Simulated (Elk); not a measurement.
## Mn: Fourier components of the all-electron density

```xyz
1
Lattice="0.0000 1.9315 1.9315 1.9315 0.0000 1.9315 1.9315 1.9315 0.0000" Properties=species:S:1:pos:R:3 pbc="T T T"
Mn    0.0000    0.0000    0.0000
```

The cell comes from COD entry 9008590, which wasn't checked; take it as a given geometry. It was measured hot, at 1373 K.

Runs of this kind can end on a higher state of the open shell or of the magnetic order, so this needn't be the ground state of the method.

Method: DFT, PBE, all-electron APW+lo, Dirac cores, scalar-relativistic bands in Elk 11.2.3 with local patches.

Sampling and basis: a Γ-centred 13×13×13 k mesh, Fermi–Dirac smearing of 0.0816 eV, R·Kmax = 8 on the mean sphere radius, lmax = 10, spin-polarised from start moments Mn up, ending with a cell moment of 2.66 μB; no run of a second program bears this one out, and levels, gaps and moments can depend on Elk's basis and start.

|F| is in electrons for the cell listed above (1 atom), for atoms at rest (no thermal factor, no anomalous dispersion); h k l refer to that cell's reciprocal vectors, one member of each set of equal d and |F|. The magnetic column is the Fourier component of the spin density alone, without orbital moment.

| h k l | count | d (Å) | sin θ/λ (1/Å) | F modulus (e) | magnetic F modulus (μB) |
| --- | --- | --- | --- | --- | --- |
| 0 0 1 | 8 | 2.2303 | 0.224 | 18.08 | 1.609 |
| 0 1 1 | 6 | 1.9315 | 0.259 | 16.94 | 1.375 |
| 0 1 -1 | 12 | 1.3658 | 0.366 | 13.90 | 0.749 |
| 2 0 1 | 24 | 1.1647 | 0.429 | 12.33 | 0.537 |
| 0 0 2 | 8 | 1.1152 | 0.448 | 11.91 | 0.435 |
| 2 2 0 | 6 | 0.9657 | 0.518 | ? | ? |
| 0 1 -2 | 24 | 0.8862 | 0.564 | ? | ? |
| 1 -1 -2 | 24 | 0.8638 | 0.579 | 9.56 | 0.192 |
| 1 1 -2 | 24 | 0.7885 | 0.634 | 8.84 | 0.093 |
| 3 2 0 | 24 | 0.7434 | 0.673 | 8.42 | 0.116 |
| 3 0 0 | 8 | 0.7434 | 0.673 | 8.42 | 0.029 |
| 2 -2 0 | 12 | 0.6829 | 0.732 | ? | ? |
| 3 4 2 | 48 | 0.6530 | 0.766 | 7.61 | 0.009 |
| 1 -3 0 | 24 | 0.6438 | 0.777 | 7.53 | 0.023 |
| 3 0 3 | 6 | 0.6438 | 0.777 | 7.54 | 0.073 |
| 1 -3 -2 | 24 | 0.6108 | 0.819 | 7.26 | 0.028 |
| 1 0 4 | 24 | 0.5891 | 0.849 | 7.08 | 0.041 |
| 2 -2 2 | 24 | 0.5824 | 0.859 | 7.03 | 0.004 |

Question: Fill in the row 2 2 0.

Answer: |F| = 10.53 e, magnetic 0.353 μB.

Question: Fill in the row 2 -2 0.

Answer: |F| = 7.87 e, magnetic 0.013 μB.

Question: Fill in the row 0 1 -2.

Answer: |F| = 9.77 e, magnetic 0.179 μB.

Question: What is F(000)?

Answer: The number of electrons in the cell, 25.

Run time: the Elk run behind this took 2.5 min of wall time on one thread (processor not recorded).
